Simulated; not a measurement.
**SnSe: equation of state with BPBE+D3(BJ)+ATM**

The system is SnSe.

```
Sn Se
1.0
     0.00000    3.01000    3.01000
     3.01000    0.00000    3.01000
     3.01000    3.01000    0.00000
Sn Se
1 1
Direct
  0.00000 0.00000 0.00000
  0.50000 0.50000 0.50000
```

Measurements of this composition are mostly on another form, of space group No. 62.

```yaml
Program: an electronic-structure code
Task: equation of state
Functional: BPBE
Dispersion: D3(BJ)+ATM
Potentials_or_basis: built-in PAW earlier set
Cutoff: 640 eV
Density_cutoff: 2560 eV
k_mesh: 8 × 8 × 8
Occupations: methfessel-paxton, width 0.01 eV
Spin: spin-orbit coupling, no magnetisation
```

```
Equilibrium volume : 25.29 Å³/atom (rough: see the caveat)
Bulk modulus       : 69 GPa (rough)
```

Energy against volume, from the lowest point:
| volume (Å³/atom) | energy (meV/atom) |
| --- | --- |
| 25.635 | 0.00 |
| 26.180 | 5.34 |
| 26.725 | 14.39 |
| 27.271 | 26.75 |
| 27.816 | 42.02 |
| 28.362 | 59.73 |
| 28.907 | 79.08 |

All runs of the series together: 55 s on 1 thread of AMD EPYC 9R45 96-Core Processor (Zen 5) (shared host).

Caveat: the potentials were made for another functional, which shifts forces and pressure; the minimum lies near or beyond the end of the volumes run.
